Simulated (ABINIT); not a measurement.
The system is TiS2.

```
CELL_PARAMETERS angstrom
3.41200 0.00000 0.00000
-1.70600 2.95488 0.00000
0.00000 0.00000 5.69500
ATOMIC_POSITIONS crystal
Ti 0.00000 0.00000 0.00000
S 0.66667 0.33333 0.75000
S 0.33333 0.66667 0.25000
```

Base run:

```yaml
Program: ABINIT 10.8.3 (patched build)
Functional: RPBE
Potentials_or_basis: JTH PAW PBE v2.0
Cutoff: 544 eV
k_mesh: 9 × 9 × 5
Occupations: fermi-dirac, width 0.05 eV
Spin: no spin polarisation
```

Its results: band gap on the k mesh none (metal or under the smearing width); pressure 3.1 GPa; largest force 0.067 eV/Å.

Task: The run is repeated on the same cell with these changes: functional from RPBE to PBE; k mesh from 9 × 9 × 5 to 5 × 5 × 3. What comes out?

Result: Band gap on the k mesh none (metal or under the smearing width); pressure 0.6 GPa; largest force 0.105 eV/Å.

Several settings changed at once, so the effect can't be laid on one alone.

Caveats: some runs use coarse meshes; the PAW data sets were made with another functional, which shifts forces and pressure a little (some runs).

Wall time of the runs with 3 atoms in the input: PBE single point, 20 s; RPBE band structure, 90 s. They ran on one thread of Arm Neoverse V2. Launch command: `abinit run.abi > log 2>&1`. Each time covers all that its run computed. The hosts were shared, so the times are rough.
